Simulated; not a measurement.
# ZrCl: a single-point run

The task is a single-point run on ZrCl. The structure is shown as the input types it.

Method: DFT, PBE, all-electron LAPW, scalar-relativistic.

## Step 1: Starting point

The structure is trigonal, space group R-3m (No. 166). Conventional cell: a = 3.410 Å, b = 3.410 Å, c = 26.660 Å, α = 90.00°, β = 90.00°, γ = 120.00°. Zr (site symmetry 3m) has 3 Zr at 2.87 Å and 3 Cl at 3.11 Å as nearest neighbours. Cl (site symmetry 3m) has 3 Cl at 2.80 Å and 3 Zr at 3.11 Å as nearest neighbours.

Structure file:

```
Zr Cl
1.0
     1.70500    0.98438    8.88667
    -1.70500    0.98438    8.88667
     0.00000   -1.96876    8.88667
Zr Cl
2 2
Direct
  0.12760 0.12760 0.12760
  0.87240 0.87240 0.87240
  0.37080 0.37080 0.37080
  0.62920 0.62920 0.62920
```

## Step 2: Running it

input.yaml

```yaml
crystal:
  lattice:
    - [1.7049985652, 0.9843813806, 8.88667]
    - [-1.7049985652, 0.9843813806, 8.88667]
    - [0.0, -1.9687627612, 8.88667]
  atoms:
    - { symbol: Zr, position: [0.1276, 0.1276, 0.1276] }
    - { symbol: Zr, position: [0.8724, 0.8724, 0.8724] }
    - { symbol: Cl, position: [0.3708, 0.3708, 0.3708] }
    - { symbol: Cl, position: [0.6292, 0.6292, 0.6292] }
kpoints:
  mp_grid: { grid: [9, 9, 9] }
  band_path:
    path:
      - [0.0, 0.0, 0.0]
      - [0.5, 0.5, 0.5]
      - [0.8251532559, 0.1748467441, 0.5]
      - [0.5, -0.1748467441, 0.1748467441]
      - [0.5, 0.0, 0.0]
      - [0.0, 0.0, 0.0]
      - [0.3374233721, -0.3374233721, 0.0]
      - [0.6625766279, 0.0, 0.3374233721]
      - [0.5, 0.0, 0.5]
    npoints: 14
scf:
  occupations: { method: gaussian, width: 2.0 }
  max_iter: 75
hamiltonian:
  xc: pbe
  pseudopotentials: { kind: all_electron, lapw: { basis_error: 0.0005 } }
output:
  forces: true
  stress: true
  eigenvalues: true
  populations: true
```

Launch:

```bash
$ dft run input.yaml --threads 1 --pin off --max-ram 3072MiB --backend cpu --events-out ev --progress --plain --runs-dir out
```

Standard output (excerpt; [...] marks lines left out):

```text
Zr: projections on atomic orbitals take those of the free atom 1s2 2s2 2p6 3s2 3p6 3d10 4s2 4p6 4d2 5s2, of charge +0.00 (hamiltonian.pseudopotentials.projection_atoms)
Cl: projections on atomic orbitals take those of the free atom 1s2 2s2 2p6 3s2 3p5, of charge +0.00 (hamiltonian.pseudopotentials.projection_atoms)
LAPW: plane waves up to 7.713 Å⁻¹, error target 5.0e-4 eV per atom; small_component_spin mean_spin; Cl in spheres of 1.402 Å, 15 of its electrons in bands, Dirac shells []; Zr in spheres of 1.433 Å, 28 of its electrons in bands, Dirac shells []
band count auto-derived: 63 (N_el = 86.0; filled up to band 43; 52 by the electrons, moments and atoms)
[...]
Pseudopotentials: kind: all_electron
Pseudopotential: Zr, LAPW, valence charge 28, Koelling and Harmon's equation, gaussian nucleus
Pseudopotential: Cl, LAPW, valence charge 15, Koelling and Harmon's equation, gaussian nucleus
Functional definition: PBE
[...]
Crystal: 4 atoms, lattice volume = 89.491 Å³
Basis set: ecut = 226.6574937494684 eV, 693 PW (Γ), FFT grids on a1−a3, a2−a3, a3, exchange–correlation at level 2
Bands: 63, of which v1, the nominal top of the filled ones, is band 43 counted from 1 (42 counted from 0)
Symmetry: 12 space group operations
Space group: R-3m (ITA 166), of the structure as read, at distance tolerance 4.5e-5 Å
k-points: 85 of 729
[...]
SCF iter   1: F=—  HF=-220975.952221 eV  |F-HF|=—  |Δ(HF+E_count)|=         —  Δρ=3.21e-2  dr2=9.70e0  ethr=1.13e-2  ⟨swp⟩=2.0  Hψ=31178  notcnv=0
[...]
the basis was enlarged: its passes take 1.1 MiB over the memory plan, 1 of 1 planned eigensolver slots
[...]
SCF iter   8: F=-220974.936665 eV  HF=-220974.936665 eV  |F-HF|=2.84e-8  |Δ(HF+E_count)|=   2.03e-7  Δρ=8.38e-6  dr2=8.86e-8  ethr=8.11e-10  ⟨swp⟩=3.0  Hψ=16674  notcnv=0
[...]
NSCF: frozen V_eff on 113 k-points
SCF converged after 8 iterations
Free energy (F): -220974.936665 eV
[...]
E sigma→0 (E₀):  -220971.889869 eV
Entropy (-TS):   -6.093592 eV (-1523.398 meV/atom)
Fermi energy:    10.809681 eV
[...]
--- Forces (eV/Å), atoms counted from 1 ---
  atom   1  Zr    -0.00000000     0.00000000    -3.72049268
  atom   2  Zr     0.00000000    -0.00000000     3.72049268
  atom   3  Cl     0.00000000    -0.00000000     3.06149006
  atom   4  Cl    -0.00000000     0.00000000    -3.06149006
[...]
--- Stress (GPa, compression-positive) ---
        6.160426       0.000000       0.000000
        0.000000       6.160426       0.000000
        0.000000       0.000000       1.497311
  P = ⅓ Tr σ = 4.6061 GPa (46.061 kbar)
--- Band table (eV; the first three rows and the last of 85) ---
[...]
--- Löwdin populations: 4 sites ---
  site symbol       q [e]
     0     Zr     39.6736
     1     Zr     39.6736
     2     Cl     17.2112
     3     Cl     17.2112
  spilling = 0.002022 (of n_electrons = 114.000000)
```

It took 2.1 min on 1 thread, shared host.

## Step 3: A second look at the input

The program finished normally. It gives a largest force of 3.7 eV/Å, which is large; a structure far from rest gives such values too, whatever the setting.

Look at the input: scf.occupations.method is gaussian; scf.occupations.width is 2.0. The width is far wider than usual, so occupations near the Fermi level are blurred and the entropy term grows.

The test: set scf.occupations.method to fermi_dirac and scf.occupations.width to 0.02.

## Step 4: A check with that setting changed

Besides the cure, the input differs in scf.max_iter, output requests.

Changes to input.yaml since step 2:

```diff
@@ -25,4 +25,3 @@
 scf:
-  occupations: { method: gaussian, width: 2.0 }
-  max_iter: 75
+  occupations: { method: fermi_dirac, width: 0.02 }
 hamiltonian:
@@ -35 +34,2 @@
   populations: true
+  dos: { projected: true, de: 0.2, e_range: [-14, 8] }
```

Launch:

```bash
$ dft run input.yaml --threads 1 --pin off --max-ram 3072MiB --backend cpu --events-out ev --progress --plain --runs-dir out
```

Excerpt of the output:

```text
[...]
Basis set: ecut = 226.6574937494684 eV, 693 PW (Γ), FFT grids on a1−a3, a2−a3, a3, exchange–correlation at level 2
[...]
k-points: 85 of 729
[...]
SCF iter   1: F=—  HF=-220972.999787 eV  |F-HF|=—  |Δ(HF+E_count)|=         —  Δρ=3.10e-2  dr2=2.72e0  ethr=3.16e-3  ⟨swp⟩=2.0  Hψ=26351  notcnv=0
preconditioner: auto → LDOS  [insulator: Δε(μ)=0.115 eV  Ē_g=7.643 eV  σ=0.020 eV  W_gap=0.73  n_scr=36 (ndim 8)  ℏωp=18.4 eV  f_vac=0.016  D(μ)=0.34/eV (n_scr^D=2)  ε∞_Penn≈6.8  β→1.0]
SCF iter   2: F=—  HF=-220973.866392 eV  |F-HF|=—  |Δ(HF+E_count)|=   8.67e-1  Δρ=2.97e-2  dr2=7.53e0  ethr=3.16e-3  ⟨swp⟩=3.0  Hψ=14517  notcnv=0  recentre
[...]
SCF iter   9: F=—  HF=-220972.245088 eV  |F-HF|=—  |Δ(HF+E_count)|=   9.30e-8  Δρ=4.63e-6  dr2=1.30e-7  ethr=7.59e-10  ⟨swp⟩=2.0  Hψ=13269  notcnv=0
SCF iter  10: F=-220972.245088 eV  HF=-220972.245088 eV  |F-HF|=1.95e-9  |Δ(HF+E_count)|=   9.90e-9  Δρ=9.93e-7  dr2=2.04e-9  ethr=1.51e-10  ⟨swp⟩=2.0  Hψ=13268  notcnv=0
[...]
SCF converged after 10 iterations
Free energy (F): -220972.245088 eV
[...]
E sigma→0 (E₀):  -220972.244853 eV
[...]
Fermi energy:    10.709046 eV
[...]
  P = ⅓ Tr σ = 0.2506 GPa (2.506 kbar)
[...]
```

It took 1.8 min on 1 thread, shared host.

```csv
run,ending,energy change,pressure (GPa),gap (eV),force (eV/Å),cycles,time
first try,converged,+88.7 meV/atom (σ→0),4.6,0.00,3.72,8,2.1 min
second try,converged,0,0.3,0.00,5.47,10,1.8 min
```

## Step 5: Results

| quantity | value |
| --- | --- |
| first try | converged, 8 SCF cycles |
| fault in the input | smearing far too wide |
| second try | converged, 10 SCF cycles |
| total energy | -220972.2451 eV |
| pressure | 0.25 GPa |
| gap on the mesh | none (metal on this mesh) |
| largest force | 5.471 eV/Å |

In words: Both runs converge, but the first lies +88.7 meV/atom from the second (σ→0 energies, a poor extrapolation at such a width); on mending, the pressure goes from 4.6 to 0.3 GPa, the largest force goes from 3.72 to 5.47 eV/Å. The second, on usual settings, is the one to trust of the two, though its own convergence isn't tested here. The largest force in the second run is 5.471 eV/Å, so the atoms are not at their relaxed places.
